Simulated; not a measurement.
## Run times of several calculations on ZrO2 with Si replacing Zr

ZrO2 with Si replacing Zr, neutral cell. Cell: 48 atoms, space group P1, a = 9.520 Å, b = 8.554 Å, c = 9.520 Å, α = 110.78°, β = 113.75°, γ = 108.05°.

All runs are DFT with the program on 4 threads of Arm Neoverse V2 (aarch64; 8 cores open to the job, memory cap 8.0 GiB, no GPU), a shared host.

(1) Rank the runs by wall time, shortest first.
A. single point, PBE, 420 eV, 3×3×3 k-points, smearing 0.01 eV
B. relaxation of the ions, PBE, 420 eV, 3×3×3 k-points, smearing 0.01 eV
C. single point at relaxed positions, r2SCAN, 500 eV, 3×3×3 k-points, smearing 0.01 eV

Results:

(1) A (1.7 min, 3.4 GiB), C (3.3 min, 5.1 GiB), B (8.9 min, 3.9 GiB).
